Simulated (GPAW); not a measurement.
Set up this calculation in GPAW 26.7.0, as an ASE script.

* Task: band structure
* Functional: PBEsol
* Potentials or basis: PAW data sets generated in the run's folder for this functional
* Cutoff: 600 eV
* Basis: pw
* k mesh: 9 × 9 × 9
* Occupations: fermi-dirac, width 0.05 eV
* Spin: collinear spin, ferromagnetic start
* Starting moments: [0.6, 4.0] μB
* Maxiter: 150
* Band path: GXMGRX,MR
* Band points: 60

MnRh:

```xyz
2
Lattice="3.0440 0.0000 0.0000 0.0000 3.0440 0.0000 0.0000 0.0000 3.0440" Properties=species:S:1:pos:R:3 pbc="T T T"
Rh    1.5220    1.5220    1.5220
Mn    0.0000    0.0000    0.0000
```

One way to write it, as run:

run.py

```python
from ase import Atoms
from ase.dft.bandgap import bandgap
from ase.io import write
from ase.units import GPa
from gpaw import GPAW, PW, setup_paths

setup_paths.insert(0, '.')

atoms = Atoms(['Rh', 'Mn'],
              cell=[[3.044, 0.0, 0.0],
                    [0.0, 3.044, 0.0],
                    [0.0, 0.0, 3.044]],
              scaled_positions=[[0.5, 0.5, 0.5],
                                [0.0, 0.0, 0.0]],
              pbc=True)
atoms.set_initial_magnetic_moments([0.6, 4.0])

calc = GPAW(mode=PW(600),
            xc='PBEsol',
            kpts={'size': (9, 9, 9), 'gamma': True},
            occupations={'name': 'fermi-dirac', 'width': 0.05},
            nbands=28,
            convergence={'density': 1e-05, 'energy': 1e-05},
            maxiter=150,
            txt='gpaw.txt')
atoms.calc = calc
energy = atoms.get_potential_energy()
forces = atoms.get_forces()
stress = atoms.get_stress()
calc.write('gs.gpw')
write('result.traj', atoms)
print(f'Energy: {energy:.6f} eV')
print('Forces (eV/A):')
print(forces.round(4))
print('Stress (GPa):', (stress / GPa).round(3))
print('Moments:', calc.get_magnetic_moments().round(3))
print('Fermi level:', round(calc.get_fermi_level(), 4), 'eV')
print(f'Gap: {bandgap(calc)[0]:.4f} eV, direct: {bandgap(calc, direct=True)[0]:.4f} eV')

path = atoms.cell.bandpath('GXMGRX,MR', npoints=60, eps=1e-4)
bs_calc = calc.fixed_density(kpts=path, symmetry='off', nbands=39,
                             convergence={'bands': 'CBM+6.0', 'eigenstates': 1e-6}, txt='bands.txt')
bs = bs_calc.band_structure()
bs.write('bs.json')
print(f'Gap on the path: {bandgap(bs_calc)[0]:.4f} eV')
```

Potentials or basis: PAW data sets generated in the run's folder for this functional, pw.

Command:

```bash
$ gpaw-setup -f PBEsol Mn Rh
$ OMP_NUM_THREADS=1 python run.py
```

It gave:

```json
{"Pressure": "-8.6 GPa", "Band gap along the path": "none (metal or under the smearing width)", "Net moment": "4.07 μB per cell", "Site moments": "Rh +0.51; Mn +3.39 μB"}
```

Wall time 92 s on 1 thread of Arm Neoverse V1, on a shared host, peak memory 0.28 GiB.
